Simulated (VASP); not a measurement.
A run of VASP 6.6.1:

Contents of INCAR:

```
PREC     = Accurate       # precision mode
ENCUT    = 520            # plane-wave cutoff, eV
EDIFF    = 1E-7           # SCF threshold, eV
ISMEAR   = 0              # smearing method
SIGMA    = 0.1            # smearing width, eV
LREAL    = False          # projectors in reciprocal space
LASPH    = True           # aspherical terms in the spheres
NELM     = 100            # most SCF steps
ALGO     = Fast           # electronic algorithm
ISIF     = 2              # what is computed and relaxed
LWAVE    = False          # write WAVECAR
LCHARG   = False          # write CHGCAR
GGA      = PE             # functional
NBANDS   = 42             # bands
```

KPOINTS

```
Automatic mesh
0
Gamma
  4 6 4
```

File POSCAR:

```
TiSi
1.0
    6.5122307500      0.0000000000      0.0000000000
    0.0000000000      3.6317416400      0.0000000000
    0.0000000000      0.0000000000      4.9934836100
Ti Si
4 4
Direct
    0.6756838300      0.2500000000      0.3717841900
    0.3243161700      0.7500000000      0.6282158100
    0.8243161700      0.7500000000      0.8717841900
    0.1756838300      0.2500000000      0.1282158100
    0.5439299900      0.2500000000      0.8553978900
    0.4560700100      0.7500000000      0.1446021100
    0.9560700100      0.7500000000      0.3553978900
    0.0439299900      0.2500000000      0.6446021100
```

Potentials or basis: VASP PAW PBE potentials, release 64 (Ti_sv, Si).

The run is started by

```bash
$ cat potpaw_PBE.64/Ti_sv/POTCAR potpaw_PBE.64/Si/POTCAR > POTCAR
$ mpirun -np 1 vasp_std > vasp.out
```

Hardware: 1 thread of Intel(R) Xeon(R) Platinum 8488C (Sapphire Rapids), on a shared host.

Problem. Estimate the wall time of this run.

Solution. Run time: 16 min on 1 thread of Intel(R) Xeon(R) Platinum 8488C (Sapphire Rapids) (shared host), peak memory 0.3 GiB. Counts: scf iterations 76, k points 36.
